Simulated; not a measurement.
# NiPt (P4/mmm): single point with PBEsol

Aim: the single point of NiPt with PBEsol.

Everything below comes from runs of the program. Logs are shortened: lines on timing, memory, paths and dates and some standing lists are left out, and cuts for length are marked.

### Step 1. Starting point

The structure is tetragonal, space group P4/mmm (No. 123). The conventional cell has a = 2.710 Å, b = 2.710 Å, c = 3.578 Å, α = 90.00°, β = 90.00°, γ = 90.00°. Pt (site symmetry 4/mmm) is surrounded by 8 Ni at 2.62 Å and 4 Pt at 2.71 Å. Ni (site symmetry 4/mmm) is surrounded by 8 Pt at 2.62 Å and 4 Ni at 2.71 Å.

The cell comes from a database or a generator and needn't be the stable form of this composition.

### Step 2. Single point, PBEsol, collinear spin, ferromagnetic start

Contents of input.yaml:

```yaml
crystal:
  lattice:
    - [2.7099397941, 0.0, 0.0]
    - [0.0, 2.7099397941, 0.0]
    - [0.0, 0.0, 3.57832]
  atoms:
    - { symbol: Pt, position: [0.0, 0.0, 0.0] }
    - { symbol: Ni, position: [0.5, 0.5, 0.5], spin: 2.0 }
hamiltonian:
  xc: pbesol
  pseudopotentials: { kind: paw }
magnetization:
  spin_polarized: true
  initial_magnetization: 2.0
  spin_locking: { lock_magnetization: hard }
kpoints:
  mp_grid: { grid: [8, 8, 6] }
scf:
  occupations: { method: fermi_dirac, width: 0.05 }
  lower_state_search: "off"
output:
  forces: true
  stress: true
  eigenvalues: true
```

Potentials or basis: built-in PAW.

The run is started by

```console
> dft run input.yaml --threads 2 --pin off --max-ram 5632MiB --backend cpu --events-out ev --progress --plain --runs-dir out
```

Standard output:

```text
Warning: output.stress: scf.convergence.dr2_threshold = 1e-7 eV (the SCF's general default) is looser than the 2e-10 eV advised for a printed stress (1e-10 eV for each atom of the cell: 2). What an SCF threshold leaves in a stress goes as its square root, and in the free energy as the threshold itself, and one threshold admits the most on a small cell: of the crystals measured, under no hybrid functional and no lock of the moments, on runs that ended without the residual-converged pass, on stresses that held no estimate of that error, the worst erred by over 100 MPa in a component at 1e-7 eV an atom and by under 5 at 1e-10. Set scf.convergence.dr2_threshold to 2e-10 eV or tighter. The threshold is an SCF's pass mark: one that does not reach it within its budget of iterations ends unconverged, or closes short of it on a stop that the run arms, and scf.convergence.dr2_threshold's page says what that costs each kind of run
Warning: RAYON_NUM_THREADS=2 ignored (pool sized by the plan → 2); use --threads N
Engine: dft, aarch64-unknown-linux-gnu
Pseudopotentials: kind: paw
Pseudopotential: Pt, paw, valence charge 18, recommended cutoff 420 eV (normal), Pt.paw
Pseudopotential: Ni, paw, valence charge 18, recommended cutoff 420 eV (normal), Ni.paw
Functional definition: PBEsol
  exchange = pbesol_x
  correlation = pbesol_c
Crystal: 2 atoms, lattice volume = 26.278 Å³
Basis set: ecut = 420 eV, 519 PW (Γ), exchange–correlation on 40×40×48 points (8 copies of the dense FFT grid, shifted against one another)
Bands: 23, of which v1, the nominal top of the filled ones, is band 18 counted from 1 (17 counted from 0)
Symmetry: 16 space group operations
Space group: P4/mmm (ITA 123), of the structure as read, at distance tolerance 3.0e-5 Å
Magnetic group: BNS 123.339 (UNI 999), of the structure as read, at distance tolerance 3.0e-5 Å
k-points: 60 of 384
Non-local potential: Pt, projectors of the file, l = 0: 3, l = 1: 2, l = 2: 2, l = 3: 1
Non-local potential: Ni, projectors of the file, l = 0: 3, l = 1: 2, l = 2: 3, l = 3: 1
PAW form: soft (Blöchl's): semilocal exchange-correlation on the pseudo side does not see the compensation charge
PAW frozen core: Pt, regenerated for the run's functional, and the local potential with it (the file was generated under x = pbe(κ = 0.804, μ = 0.2195149727645171), c = pbe(β = 0.06672455060314922))
PAW frozen core: Ni, regenerated for the run's functional, and the local potential with it (the file was generated under x = pbe(κ = 0.804, μ = 0.2195149727645171), c = pbe(β = 0.06672455060314922))
PAW one-centre angular grid: Pt, 590 points (default); XC on 64 Gauss nodes
PAW one-centre angular grid: Ni, 590 points (default); XC on 64 Gauss nodes
Initial density: superposition of atomic densities (chi_scale 0.1, normalization cell)
Starting moments: Σ|m| = 2 μB on 1 of 2 sites
Initial wavefunctions: pseudopotential atomic-orbital guess
Functional: x = pbesol(κ = 0.804, μ = 0.12345679012345678), c = pbesol(β = 0.046)
SCF iter   1: F=—  HF=-18190.744688 eV  |F-HF|=—  |Δ(HF+E_count)|=         —  Δρ=2.48e-1 (↑3.65e-2 ↓2.48e-1)  dr2=2.09e1  dr2_m=3.74e0  M=2.000 μB ∫|m|=2.000 μB  β_m=0.30  ethr=3.10e-3  ⟨swp⟩=5.4  Hψ=10511  notcnv=0
preconditioner: auto → none  [metal: Δε(μ)=0.016 eV  Ē_g=9.473 eV  σ=0.050 eV  W_gap=0.08  n_scr=6 (ndim 8)  ℏωp=32.4 eV  f_vac=0.000  D(μ)=1.07/eV (n_scr^D=6)  sad-step TF]
SCF iter   2: F=—  HF=-18189.254206 eV  |F-HF|=—  |Δ(HF+E_count)|=    1.49e0  Δρ=7.19e-2 (↑6.94e-2 ↓7.19e-2)  dr2=2.67e0  dr2_m=3.58e-2  M=2.000 μB ∫|m|=2.002 μB  β_m=0.28  ethr=3.10e-3  ⟨swp⟩=3.0  Hψ=6704  notcnv=0  defer=31
SCF iter   3: F=—  HF=-18188.687333 eV  |F-HF|=—  |Δ(HF+E_count)|=   5.67e-1  Δρ=5.47e-2 (↑1.44e-2 ↓5.47e-2)  dr2=6.74e-1  dr2_m=2.52e-1  M=2.000 μB ∫|m|=2.000 μB  β_m=0.31  ethr=3.10e-3  ⟨swp⟩=2.1  Hψ=6121  notcnv=0  defer=24
SCF iter   4: F=—  HF=-18188.667424 eV  |F-HF|=—  |Δ(HF+E_count)|=   1.99e-2  Δρ=3.22e-2 (↑8.91e-3 ↓3.22e-2)  dr2=2.33e-1  dr2_m=8.96e-2  M=2.000 μB ∫|m|=2.001 μB  β_m=0.44  ethr=1.87e-3  ⟨swp⟩=1.1  Hψ=3290  notcnv=0  defer=24
SCF iter   5: F=—  HF=-18188.665653 eV  |F-HF|=—  |Δ(HF+E_count)|=   1.77e-3  Δρ=5.67e-3 (↑4.08e-3 ↓5.67e-3)  dr2=1.20e-2  dr2_m=1.06e-3  M=2.000 μB ∫|m|=2.004 μB  β_m=0.67  ethr=6.47e-4  ⟨swp⟩=2.0  Hψ=3444  notcnv=0  defer=26
SCF iter   6: F=—  HF=-18188.668301 eV  |F-HF|=—  |Δ(HF+E_count)|=   2.65e-3  Δρ=2.55e-3 (↑1.08e-3 ↓2.55e-3)  dr2=1.46e-3  dr2_m=7.13e-4  M=2.000 μB ∫|m|=2.005 μB  β_m=0.62  ethr=3.32e-5  ⟨swp⟩=2.1  Hψ=4111  notcnv=0  defer=28
SCF iter   7: F=—  HF=-18188.668320 eV  |F-HF|=—  |Δ(HF+E_count)|=   1.89e-5  Δρ=8.59e-4 (↑3.21e-4 ↓8.59e-4)  dr2=1.40e-4  dr2_m=7.85e-5  M=2.000 μB ∫|m|=2.006 μB  β_m=0.81  ethr=4.06e-6  ⟨swp⟩=2.0  Hψ=3499  notcnv=0  defer=28
SCF iter   8: F=—  HF=-18188.668336 eV  |F-HF|=—  |Δ(HF+E_count)|=   1.59e-5  Δρ=3.48e-4 (↑4.71e-5 ↓3.48e-4)  dr2=4.32e-5  dr2_m=7.50e-6  M=2.000 μB ∫|m|=2.006 μB  β_m=0.70  ethr=3.89e-7  ⟨swp⟩=2.1  Hψ=3551  notcnv=0  defer=28
SCF iter   9: F=—  HF=-18188.668337 eV  |F-HF|=—  |Δ(HF+E_count)|=   9.81e-7  Δρ=1.87e-5 (↑1.17e-5 ↓1.87e-5)  dr2=3.99e-8  dr2_m=3.74e-8  M=2.000 μB ∫|m|=2.006 μB  β_m=0.72  ethr=2.78e-10  ⟨swp⟩=5.8  Hψ=13279  notcnv=0
SCF iter  10: F=-18188.668337 eV  HF=-18188.668337 eV  |F-HF|=6.55e-10  |Δ(HF+E_count)|=   1.15e-8  Δρ=5.21e-6 (↑5.10e-6 ↓5.21e-6)  dr2=1.30e-9  dr2_m=5.49e-9  M=2.000 μB ∫|m|=2.006 μB  ethr=1.11e-10  ⟨swp⟩=2.2  Hψ=8770  notcnv=0
SCF 1 converged in 10 iterations: F = -18188.668337 eV  dr2 = 1.30e-9
SCF converged after 10 iterations
Stability checked in part: among states of this total moment the steps that led to this state did not find it unstable. No probe was made; neither looks for a lower state of another moment (fixed_total_moment; see scf.lower_state_search)
Magnetization: 2.0000 μB (19.0000 up, 17.0000 down)
Absolute magnetization: 2.0060 μB (∫|ρ↑−ρ↓|, with the PAW one-centre terms)
Spin contamination: 0.0081 ħ² per cell (⟨S²⟩ above its minimum at these occupations)
Per-site moments (μB) at R_I (Å): [(0.6917421934573907, 1.081425245951643), (1.253993229177976, 1.081425245951643)]
Free energy (F): -18188.668337 eV
Harris-Foulkes:  -18188.668337 eV  (|F-HF|=6.55e-10)
Internal energy: -18188.648065 eV  (E = F + TS)
E sigma→0 (E₀):  -18188.658201 eV
Entropy (-TS):   -0.020272 eV (-10.136 meV/atom)
Fermi energy:    21.288575 (↑ 22.079210, ↓ 20.497940) eV
--- Per-component energies (eV) ---
  E_band       = -417.573702
  E_kinetic    = 918.141415
  E_local      = -5011.244110  (includes V_loc(G=0)·N_el)
  E_nonlocal   = 838.951296
  E_hartree    = 2030.555572
  E_xc         = -344.784560
  E_vxc        = -411.688154  (∫ρ·V_xc dr)
  E_paw        = -10910.429831  (= ΣΔE_a)
  E_vpaw       = -812.845726  (= ΣTr[D̂ρ^β])
  E_aug_tail   = 0.000690  (compensation charges beyond the density's cutoff)
  E_ewald      = -5710.322807
  E_core_change = 0.484270  (= ΣΔE_core)
  E_smearing   = -0.020272  (= −TS)
  E_closure    = -0.000000  (closes the sum)
  Σ components = -18188.668337   (vs F -18188.668337, Δ=0.00e0)
--- Forces (eV/Å), atoms counted from 1 ---
  atom   1  Pt     0.00000000     0.00000000     0.00000000
  atom   2  Ni     0.00000000    -0.00000000     0.00000000
  max |Σ_I F_I| component: 1.26e-29 eV/Å
--- Stress (GPa, compression-positive) ---
       -2.161545       0.000000       0.000000
        0.000000      -2.161545       0.000000
        0.000000       0.000000       0.090260
  P = ⅓ Tr σ = -1.4109 GPa (-14.109 kbar)
--- Band table (eV; the first three rows and the last of 120) ---
  k-point 0 ↑: bands = ["-83.2181", "-77.9954", "-43.7395", "-43.7097", "-43.7097", "-32.1652", "-32.0726", "-32.0726", "10.8512", "14.4504", "14.4686", "17.2531", "17.2531", "17.8958", "18.5708", "19.1394", "20.2588", "20.2588", "20.2736", "23.5597", "31.3001", "32.2122", "32.2122"]
  k-point 1 ↑: bands = ["-83.2181", "-77.9954", "-43.7395", "-43.7096", "-43.7096", "-32.1689", "-32.0726", "-32.0726", "11.2219", "14.5538", "14.6112", "17.3813", "17.3813", "17.7444", "18.6340", "18.9978", "19.9338", "19.9338", "20.1985", "21.9692", "32.9749", "32.9749", "33.3225"]
  k-point 2 ↑: bands = ["-83.2180", "-77.9953", "-43.7396", "-43.7095", "-43.7095", "-32.1763", "-32.0727", "-32.0727", "12.1830", "14.7939", "14.8876", "17.4094", "17.7637", "17.7637", "18.6587", "18.7827", "19.1942", "19.1942", "19.5102", "20.0263", "34.9662", "34.9662", "36.3317"]
  k-point 59 ↓: bands = ["-81.7172", "-77.5741", "-42.2956", "-42.2956", "-42.2720", "-31.8852", "-31.8852", "-31.6589", "14.8775", "16.0574", "16.0574", "17.8982", "18.4820", "18.4820", "19.6659", "19.7768", "20.6359", "21.9200", "27.9961", "28.1464", "28.1464", "29.4375", "29.8845"]
```

It took 2.8 s on 2 threads of Arm Neoverse V1, shared host; peak memory 0.33 GiB.

Results:

```yaml
Free_energy: -18188.6683 eV
Pressure: -1.4 GPa
Net_moment: 2.00 μB per cell
Absolute_moment: 2.01 μB per cell
Site_moments: Pt +0.69; Ni +1.25 μB
```

Caveat: the total moment is fixed, so each spin has its own Fermi level; the PAW data sets come from PBE, with cores solved anew for the run's functional, which leaves a small shift of forces and pressure; the thresholds are loose for stress. Spin-orbit coupling is left out, which matters for the levels of Pt.
